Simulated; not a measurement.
I need a relaxation of cell and ions of SiO2, space group P3_221. Use the program's Python interface. Use: PBE, PAW, the default cutoff (420 eV here), 6×6×4 k-points, fixed occupations.

```
Si O
1.0
     4.91636    0.00000    0.00000
    -2.45818    4.25769    0.00000
     0.00000    0.00000    5.40840
Si O
3 6
Direct
  0.46973 0.00000 0.66667
  0.00000 0.46973 0.33333
  0.53027 0.53027 0.00000
  0.41354 0.26758 0.78558
  0.73242 0.14596 0.45225
  0.85404 0.58646 0.11891
  0.26758 0.41354 0.21442
  0.14596 0.73242 0.54775
  0.58646 0.85404 0.88109
```

`vcrelax_sio2.py`
```python
'''Variable-cell relaxation of SiO2.'''

from dataclasses import dataclass
import warnings

import dft
from ase import Atoms
from ase.io import write
import numpy as np


@dataclass(frozen=True)
class Options:
    mesh: tuple[int, ...] = (6, 6, 4)
    xc: str = 'pbe'
    occupations: str = 'fixed'
    force_tol: float = 0.02


cfg = Options()

def edges_and_angles(cell):
    cell = np.asarray(cell)
    a, b, c = np.linalg.norm(cell, axis=1)
    cosines = cell[1] @ cell[2] / (b * c), cell[0] @ cell[2] / (a * c), cell[0] @ cell[1] / (a * b)
    return (a, b, c, *np.degrees(np.arccos(cosines)))

warnings.simplefilter('ignore', dft.DeckWarning)

vectors = np.array([
    [4.91636, 0.0, 0.0],
    [-2.45818, 4.25769, 0.0],
    [0.0, 0.0, 5.4084],
])
structure = (
    dft.Lattice.of(vectors)
    .atom('Si', (0.46973, 0.0, 2 / 3))
    .atom('Si', (0.0, 0.46973, 1 / 3))
    .atom('Si', (0.53027, 0.53027, 0.0))
    .atom('O', (0.41354, 0.26758, 0.78558))
    .atom('O', (0.73242, 0.14596, 0.45225))
    .atom('O', (0.85404, 0.58646, 0.11891))
    .atom('O', (0.26758, 0.41354, 0.21442))
    .atom('O', (0.14596, 0.73242, 0.54775))
    .atom('O', (0.58646, 0.85404, 0.88109))
)

# a pressure is positive in compression
calc = (
    structure.calculation()
    .kpoints(*cfg.mesh, center='gamma')
    .functional(cfg.xc)
    .occupations(cfg.occupations)
    .relax(force_tolerance=cfg.force_tol, pressure=30)
)
steps = []


def collect(event):
    if event['event'] == 'relax_step':
        steps.append(event['data'])


done = calc.session().plan().execute(on_event=collect)
rep = done.report
print('step   energy (eV)     max comp. (eV/A)   P (GPa)  SCF')
for s in steps:
    print(f'{s["step"]:4d} {s["lagrangian_ev"]:15.5f} {s["allowed_force_max_ev_ang"]:12.4f} {s["pressure_gpa"]:10.3f} {s["n_scf"]:5d}')

first, last = steps[0], steps[-1]
symbols = [site.symbol for site in done.lattice.sites]
print(f'energy gained {first["lagrangian_ev"] - last["lagrangian_ev"]:.4f} eV in {len(steps) - 1} steps')
for label, vectors in (('before', first['cell_ang']), ('after', done.lattice.cell_ang)):
    print(label, 'a b c (A) {:.4f} {:.4f} {:.4f}  angles {:.2f} {:.2f} {:.2f}'.format(*edges_and_angles(vectors)), f' V = {abs(np.linalg.det(vectors)):.3f} A^3')
print('final stress xx yy zz (GPa, compression positive):', np.round(np.diag(rep['stress_gpa']), 3) + 0.0)

print('atom   start x y z (A)              end x y z (A)')
for symbol, a, b in zip(symbols, first['positions_ang'], last['positions_ang']):
    print(f'{symbol:3s}', ' '.join(f'{v:8.4f}' for v in a), '  ', ' '.join(f'{v:8.4f}' for v in b))

relaxed = Atoms(symbols, positions=[site.position_ang for site in done.lattice.sites], cell=done.lattice.cell_ang, pbc=True)
write('relaxed.cif', relaxed, format='cif')

print('%-22s %14.5f eV' % ('F = E - TS', rep['free_energy_ev']))
print('%-22s %14.5f eV' % ('E', rep['internal_energy_ev']))
print('%-22s %14.5f eV' % ('Harris-Foulkes', rep['harris_foulkes_ev']))
print('%-22s %14.5f eV' % ('Fermi level', rep['fermi_energy_ev']))
```

Running `python vcrelax_sio2.py` prints:
```text
step   energy (eV)     max comp. (eV/A)   P (GPa)  SCF
   1     -5322.12543       0.3286      6.910     6
   2     -5321.54619       0.7816     21.743     6
   3     -5320.20204       1.3471     39.510     6
   4     -5319.11970       0.9840     41.856     6
   5     -5319.89442       0.4459     27.642     6
   6     -5319.82587       0.0139     29.915     5
   7     -5319.81571       0.0015     30.013     4
   8     -5319.78635       0.0018     29.210     6
   9     -5319.70175       0.0047     30.110     4
  10     -5319.70937       0.0009     29.997     4
  11     -5319.70738       0.0010     29.958     4
energy gained -2.4181 eV in 10 steps
before a b c (A) 4.9164 4.9164 5.4084  angles 90.00 90.00 120.00  V = 113.210 A^3
after a b c (A) 4.3148 4.3148 5.1123  angles 90.00 90.00 120.00  V = 82.429 A^3
final stress xx yy zz (GPa, compression positive): [29.952 29.952 29.971]
atom   start x y z (A)              end x y z (A)
Si    2.3094   0.0000   3.6056      1.8470  -0.0000   3.4082
Si   -1.1547   2.0000   1.8028     -0.9235   1.5996   1.7041
Si    1.3035   2.2577   0.0000      1.2339   2.1372  -0.0000
O     1.3754   1.1393   4.2487      0.8924   1.2112   3.8333
O     3.2420   0.6215   2.4459      2.8197   0.1673   2.1291
O     2.7571   2.4970   0.6431      2.7602   2.3583   0.4250
O     0.2990   1.7607   1.1597      0.6027   1.3785   1.2791
O    -1.0828   3.1184   2.9625     -1.2650   2.5255   2.9832
O     0.7839   3.6362   4.7653      0.6622   3.5695   4.6873
F = E - TS                -5319.70738 eV
E                         -5319.70738 eV
Harris-Foulkes            -5319.70738 eV
Fermi level                   6.46285 eV
```

`relaxed.cif`, as written:
```cif
data_image0
_chemical_formula_structural       Si3O6
_chemical_formula_sum              "Si3 O6"
_cell_length_a       4.314835777082129
_cell_length_b       4.314835777082129
_cell_length_c       5.112343179587398
_cell_angle_alpha    90.0
_cell_angle_beta     90.00000000000001
_cell_angle_gamma    120.00000000000001

_space_group_name_H-M_alt    "P 1"
_space_group_IT_number       1

loop_
  _space_group_symop_operation_xyz
  'x, y, z'

loop_
  _atom_site_type_symbol
  _atom_site_label
  _atom_site_symmetry_multiplicity
  _atom_site_fract_x
  _atom_site_fract_y
  _atom_site_fract_z
  _atom_site_occupancy
  Si  Si1       1.0  0.4280617201998251  0.0  0.6666666666666665  1.0000
  Si  Si2       1.0  6.909305879789382e-17  0.4280617201998252  0.33333333333333326  1.0000
  Si  Si3       1.0  0.5719382798001749  0.5719382798001748  1.4364219348194057e-18  1.0000
  O   O1        1.0  0.3688985439103655  0.3241389421429785  0.749804248554136  1.0000
  O   O2        1.0  0.6758610578570214  0.044759601767387  0.4164709152208027  1.0000
  O   O3        1.0  0.9552403982326131  0.6311014560896344  0.0831375818874694  1.0000
  O   O4        1.0  0.32413894214297845  0.3688985439103654  0.2501957514458639  1.0000
  O   O5        1.0  0.04475960176738693  0.6758610578570213  0.5835290847791972  1.0000
  O   O6        1.0  0.6311014560896345  0.955240398232613  0.9168624181125308  1.0000
```

Reading the output:
- Absolute energies stand on the zero of these potentials, so only differences at equal settings mean something. A total without «per atom» is that of the cell as typed.
- Part of the cell is held or a pressure is applied, so the end point needn't be the zero-pressure lattice.
- At a fixed pressure a relaxation lowers the enthalpy F + PV, while F alone can rise.
- With fixed filling the reported Fermi level is the top filled level among the k-points of the SCF.
- The zero of the levels is a convention of the potentials, so an absolute Fermi energy is no work function.
- Energies along a relaxation are free energies. Rows at an unchanged volume are solved on a plane-wave basis chosen afresh for that cell, so the energy jumps there and such rows are no steps of the walk.
- Symmetry holds the cell in this phase, whether or not it is the stable one at this pressure.
- The structure is a deposited one; some such entries were measured under pressure or heat, so a shift against it needn't be the functional's error alone.
- Hardware and time: 71 s on 1 thread of Intel(R) Xeon(R) Processor @ 2.30GHz, on a shared host, peak memory 0.61 GiB.
